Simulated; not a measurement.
Crystal: MnSb.

```
CELL_PARAMETERS angstrom
4.15000 0.00000 0.00000
-2.07500 3.59401 0.00000
0.00000 0.00000 5.78000
ATOMIC_POSITIONS crystal
Sb 0.66667 0.33333 0.75000
Sb 0.33333 0.66667 0.25000
Mn 0.00000 0.00000 0.50000
Mn 0.00000 0.00000 0.00000
```

```yaml
Program: an electronic-structure code
Task: relaxation of cell and atoms
Functional: PBE
Potentials_or_basis: built-in PAW
Cutoff: "420 eV (not typed: the program's choice for these potentials)"
k_mesh: 7 × 7 × 5
Occupations: fermi-dirac, width 0.05 eV
Spin: collinear spin, ferromagnetic start
Starting_moments: "[0.0, 0.0, 4.0, 4.0] μB"
Hubbard_terms: Mn d U = 7 eV
```

At the start: volume 21.55 Å³/atom.

How do energy, volume and symmetry change on relaxing?

It ends after 9 steps and the volume is 26.01 Å³/atom (+20.7 %); space group P6_3/mmc (No. 194, to 0.05 Å); moment 8.42 μB per cell.

The path:
```tsv
step	energy change (eV)	largest force (eV/Å)	volume (Å³)
1	0.0000	0.0000	86.21
2	-0.5578	0.0000	97.58
3	-0.6221	0.0000	102.28
4	-0.6258	0.0000	103.70
5	-0.6258	0.0000	103.80
6	-0.6331	0.0000	103.80
7	-0.6332	0.0000	104.03
8	-0.6332	0.0000	104.03
9	-0.6332	0.0000	104.03
```

Final structure:
```xyz
4
Lattice="4.3664 0.0000 0.0000 -2.1832 3.7814 0.0000 0.0000 0.0000 6.3005" Properties=species:S:1:pos:R:3 pbc="T T T"
Sb    2.1832    1.2605    4.7254
Sb    0.0000    2.5209    1.5751
Mn    0.0000    0.0000    3.1503
Mn    0.0000    0.0000    0.0000
```

Caveat: the magnetic or orbital state may not be the lowest; the volume moved by over 15 %; the plane-wave basis is chosen anew once the cell has moved, so the energies of steps on either side of that aren't comparable; the volume moved by +21 % from the deposited cell, more than functionals usually miss; only a ferromagnetic start was run, and an antiferromagnetic order may lie lower in energy; the U is typed as a test and isn't derived for this compound.

The PBE+U cell relaxation behind this (4 atoms in its input) took 46 s on 2 threads of Arm Neoverse V2, with a peak memory of 0.55 GiB. Command: `dft run input.yaml --threads 2 --pin off --max-ram 5120MiB --backend cpu --events-out ev --progress --plain --runs-dir out`. The host was shared with other jobs. The program was a development build.
